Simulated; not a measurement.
# Ag3PSe4: a short molecular-dynamics run, part 2 of 2

A trajectory of Ag3PSe4, a database structure with 16 atoms that was not relaxed first: 40 steps of 3 fs at constant energy, with velocities drawn for 300 K.

DFT PBE, plane waves, PAW, scalar-relativistic, no spin polarisation.

## 4. Frames from the trajectory

Extended XYZ, with forces in eV/Å:

```xyz
16
Lattice="7.703 0.000 0.000 0.000 6.672 0.000 0.000 0.000 6.390" Properties=species:S:1:pos:R:3:forces:R:3 pbc="T T T" time_fs=21.0 T=1498 dE=-2.3331
Se    3.871    2.480    0.821    0.173    1.658   -0.927
Se   -0.016    4.268    4.032    0.074   -1.741   -0.644
Se    1.907    0.969    4.011   -1.152    2.222   -0.863
Se    2.011    5.693    0.754    0.995   -1.632   -0.411
Se    5.766    0.962    3.995    1.546    2.185   -1.591
Se    5.771    5.644    0.779   -1.125   -1.542   -0.532
P     3.877    4.605    6.405    0.044   -0.319    0.556
P     0.035    2.184    3.220   -0.252   -0.845    0.829
Ag    3.844    2.320    3.171   -0.079   -0.426    0.623
Ag    0.014    4.353    6.405    0.277    0.058    0.530
Se    3.891    4.504    4.212   -0.708    0.208    1.184
Se    0.024    2.135    1.026   -0.880   -0.035    1.155
Ag    1.951    1.239    6.354    0.435    0.823   -0.091
Ag    1.844    5.492    3.143    0.397   -1.210   -0.377
Ag    5.700    1.128    6.290    0.113    1.422    0.830
Ag    5.799    5.471    3.133    0.139   -0.827   -0.269
16
Lattice="7.703 0.000 0.000 0.000 6.672 0.000 0.000 0.000 6.390" Properties=species:S:1:pos:R:3:forces:R:3 pbc="T T T" time_fs=39.0 T=1815 dE=-2.9522
Se    3.895    2.614    0.771    0.148   -0.019    0.121
Se   -0.026    4.193    4.007    0.047   -1.262    0.285
Se    1.805    1.126    3.949    0.771   -0.994    0.420
Se    2.159    5.553    0.657   -2.395    1.977    1.153
Se    5.862    1.112    3.892    0.449   -0.528   -0.149
Se    5.685    5.464    0.699    1.847    2.005    0.936
P     3.904    4.678    6.526    0.026   -2.641   -2.678
P     0.033    2.093    3.382   -0.985    1.063   -1.777
Ag    3.835    2.284    3.173   -0.135    0.128    0.002
Ag    0.034    4.381    6.437    0.575   -0.436    0.074
Se    3.898    4.477    4.279   -0.866    0.519    1.094
Se    0.009    2.140    1.101   -1.023   -0.268    1.398
Ag    1.962    1.347    6.395    0.353   -0.478   -0.312
Ag    1.809    5.425    3.163    0.897    0.268   -0.489
Ag    5.661    1.158    6.302    0.402    0.056    0.353
Ag    5.799    5.397    3.147   -0.112    0.610   -0.431
16
Lattice="7.703 0.000 0.000 0.000 6.672 0.000 0.000 0.000 6.390" Properties=species:S:1:pos:R:3:forces:R:3 pbc="T T T" time_fs=60.0 T=776 dE=-0.9314
Se    3.929    2.737    0.729   -0.036   -5.482    2.578
Se   -0.036    4.058    3.994    0.032    2.280    1.548
Se    1.730    1.259    3.899    2.037   -2.738    1.454
Se    2.223    5.481    0.599   -2.193    2.862    1.604
Se    5.965    1.250    3.772   -4.007   -3.694    2.050
Se    5.671    5.351    0.650    1.801    3.130    1.220
P     3.927    4.532    6.371   -0.202    2.636    0.284
P    -0.033    2.125    3.350    1.933    1.036   -2.086
Ag    3.820    2.247    3.175   -0.051    0.442   -0.249
Ag    0.079    4.397    6.478    0.695   -0.679   -0.179
Se    3.865    4.470    4.389   -0.511    0.371   -4.499
Se   -0.053    2.134    1.243   -0.254   -0.365   -1.974
Ag    1.985    1.457    6.432   -0.210   -0.798   -0.381
Ag    1.799    5.356    3.168    0.653    0.854   -0.626
Ag    5.630    1.194    6.328    0.511   -0.738   -0.323
Ag    5.795    5.330    3.148   -0.197    0.882   -0.422
16
Lattice="7.703 0.000 0.000 0.000 6.672 0.000 0.000 0.000 6.390" Properties=species:S:1:pos:R:3:forces:R:3 pbc="T T T" time_fs=81.0 T=1338 dE=-2.0268
Se    3.961    2.644    0.794   -0.121   -0.010    0.456
Se   -0.046    4.035    4.063   -0.169    2.928    1.444
Se    1.751    1.254    3.922    0.496   -2.278    1.100
Se    2.173    5.558    0.622   -0.118    1.984    0.919
Se    5.914    1.221    3.746    0.189   -1.844    1.407
Se    5.751    5.398    0.662    0.057    1.894    0.291
P     3.932    4.577    6.308   -0.038   -0.021    1.414
P     0.051    2.234    3.167   -0.399   -1.924    3.725
Ag    3.803    2.225    3.170    0.000    0.308    0.150
Ag    0.149    4.386    6.512    0.345   -0.870   -0.047
Se    3.804    4.482    4.276   -0.024    0.251   -1.881
Se   -0.133    2.106    1.250    0.005   -0.474   -6.332
Ag    2.001    1.537    6.453   -0.752   -0.765   -0.541
Ag    1.813    5.318    3.149   -0.169    1.039   -0.684
Ag    5.619    1.202    6.340    0.552   -1.139   -1.197
Ag    5.785    5.298    3.133    0.144    0.920   -0.224
16
Lattice="7.703 0.000 0.000 0.000 6.672 0.000 0.000 0.000 6.390" Properties=species:S:1:pos:R:3:forces:R:3 pbc="T T T" time_fs=99.0 T=1762 dE=-2.8446
Se    3.984    2.540    0.877   -0.160    2.208   -1.087
Se   -0.059    4.135    4.179   -0.101   -0.385   -0.900
Se    1.798    1.150    3.990    0.026   -1.648    0.503
Se    2.118    5.709    0.683    0.650    1.102    0.079
Se    5.859    1.111    3.786    1.251   -0.699    0.563
Se    5.827    5.519    0.686   -0.372    0.305   -0.250
P     3.933    4.652    6.456   -0.162   -1.205   -1.448
P     0.092    2.157    3.271   -1.685    0.304   -0.840
Ag    3.788    2.217    3.170   -0.001    0.102    1.042
Ag    0.221    4.352    6.542    0.225   -0.605    0.739
Se    3.750    4.503    4.066    0.984   -0.006    3.162
Se   -0.196    2.066    1.040    1.162    0.187    1.533
Ag    1.993    1.582    6.456   -0.640   -0.338   -0.413
Ag    1.820    5.319    3.110   -1.372    1.022   -0.768
Ag    5.625    1.175    6.314   -0.204   -0.930   -1.795
Ag    5.780    5.298    3.113    0.399    0.585   -0.119
16
Lattice="7.703 0.000 0.000 0.000 6.672 0.000 0.000 0.000 6.390" Properties=species:S:1:pos:R:3:forces:R:3 pbc="T T T" time_fs=120.0 T=1244 dE=-1.8365
Se    4.005    2.518    0.923    0.064    1.746   -1.334
Se   -0.081    4.237    4.274   -0.016   -1.714   -1.564
Se    1.847    0.957    4.088   -1.217    0.369   -0.645
Se    2.087    5.933    0.754    1.086   -0.869   -0.923
Se    5.849    0.950    3.857    0.496    0.717   -0.714
Se    5.895    5.666    0.704   -0.769   -2.325   -0.319
P     3.919    4.616    6.474    0.132    0.176   -0.821
P    -0.023    2.086    3.336    0.515    0.805   -0.778
Ag    3.770    2.209    3.209   -0.091   -0.380    1.433
Ag    0.315    4.292    6.604    0.477    0.436    1.216
Se    3.732    4.527    3.965    0.801   -0.210    3.160
Se   -0.217    2.028    0.851    0.787    0.347    3.352
Ag    1.963    1.625    6.443    0.289    0.586   -0.346
Ag    1.779    5.353    3.040   -1.604    0.025   -0.229
Ag    5.620    1.116    6.221   -1.382    0.659   -1.208
Ag    5.788    5.317    3.084    0.432   -0.367   -0.280
```

## 5. Summary of results

The summary covers parts 1 to 2.

| quantity | value |
| --- | --- |
| length | 40 steps of 3 fs |
| temperature, first and last step | 300 and 1244 K |
| temperature, second half | mean 1306 K, from 612 to 1834 K |
| potential energy, second half | -122 meV/atom from the start |
| largest change of the total energy | 1.15 meV/atom |
| mean square displacement, second half | Se 0.104, Ag 0.065, P 0.030 Å² |

In words: The temperature starts at 300 K and averages 1306 K in the second half, where it ranges from 612 to 1834 K; the start was no minimum (force components up to 3.5 eV/Å), and the potential energy that it sheds (122 meV/atom) turns into motion. The total energy strays from its start by at most 1.15 meV/atom, 0.7 % of the mean kinetic energy, so a step of 3 fs is short enough over this time. No atom gets farther than 0.52 Å from its start, with the drift of the whole removed, against a typical distance of 2.2 Å between sites at the start. 120 fs on 16 atoms is far too short and small for converged averages. The k-mesh is coarse for this cell.

Timing: the run behind this (16 atoms in its input) took 4.2 min of wall time on 2 threads of Intel Xeon 6975P-C (Granite Rapids). The command was `dft run input.yaml --threads 2 --pin off --max-ram 2560MiB --backend cpu --events-out ev --progress --plain --runs-dir out`. The host was shared, so the time is rough. The program was a development build.
